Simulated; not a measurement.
LaBr3 in 3 trial structures

LaBr3 was placed in 3 structures, taken from a database of computed structures, borrowed from other compounds or built from prototypes, and relaxed with PBEsol and then r2SCAN+rVV10, symmetry kept. Energies are static, from a final single point; gaps are the least over its mesh and special points. Computed values for non-magnetic cells; some structures come from databases, others from prototypes and may be hypothetical.

```
                         start  ends in  volume (Å³/atom)  energy, r2SCAN+rVV10 (meV/atom)  gap, r2SCAN+rVV10 (eV)    shaken (PBEsol)
           ReO3 type (No. 167)     R-3c             36.47                              119                    4.23  returns (8 atoms)
database cell P6_3/m (8 atoms)   P6_3/m             30.97                                0                    3.61  returns (8 atoms)
          TiAl3 type (No. 139)   I4/mmm             26.41                              359                    2.31         not tested
```
Energies count from the lowest cell; the last column tells what a randomly displaced small cell does when relaxed without symmetry, which tests only the distortions that fit it.

Of the symmetric cells the lowest is the one started from database cell P6_3/m (8 atoms), which ends in P6_3/m (No. 176), 119 meV an atom below the next (ReO3 type (No. 167)). Other structures, not tried here, could lie lower.

The cells in order of energy (the first three):
- database cell P6_3/m (8 atoms): P6_3/m, 30.97 Å³ an atom. La has 9 Br at 3.10–3.16 Å; Br has 3 La at 3.10–3.16 Å.
- ReO3 type (No. 167): R-3c, 36.47 Å³ an atom. La has 6 Br at 2.94 Å; Br has 2 La at 2.94 Å.
- TiAl3 type (No. 139): I4/mmm, 26.41 Å³ an atom. La is surrounded by 12 Br at 3.30–3.45 Å; Br is surrounded by 8 Br at 3.30 Å and 4 La at 3.45 Å; Br is surrounded by 4 La at 3.30 Å and 8 Br at 3.30–3.45 Å.

The lowest symmetric cell:
```xyz
8
Lattice="7.9719 0.0000 0.0000 -3.9859 6.9038 0.0000 0.0000 0.0000 4.5017" Properties=species:S:1:pos:R:3 pbc="T T T"
La    3.9859    2.3013    3.3763
La    0.0000    4.6026    1.1254
Br    2.1119    4.8451    3.3763
Br    4.8318    4.2515    1.1254
Br    1.8740    2.0587    1.1254
Br   -0.8459    2.6523    3.3763
Br   -1.2660    6.3102    3.3763
Br    5.2519    0.5936    1.1254
```

The runs are scalar-relativistic, without spin-orbit coupling.

Wall time of the runs with 4 to 8 atoms in the input: r2SCAN+rVV10 single point (3 runs), 24 to 42 s each; PBEsol relaxation (5 runs), 29 s to 2.9 min each; r2SCAN+rVV10 relaxation (3 runs), 62 s to 2.2 min each. They ran on 2 to 4 threads of various AMD EPYC, Arm Neoverse and Intel Xeon processors. Launch command of the longest: `dft run input.yaml --threads 4 --pin off --max-ram 4608MiB --backend cpu --events-out ev --progress --plain --runs-dir out`. This isn't a like-for-like benchmark. The hosts were shared with other jobs. The program was a development build.
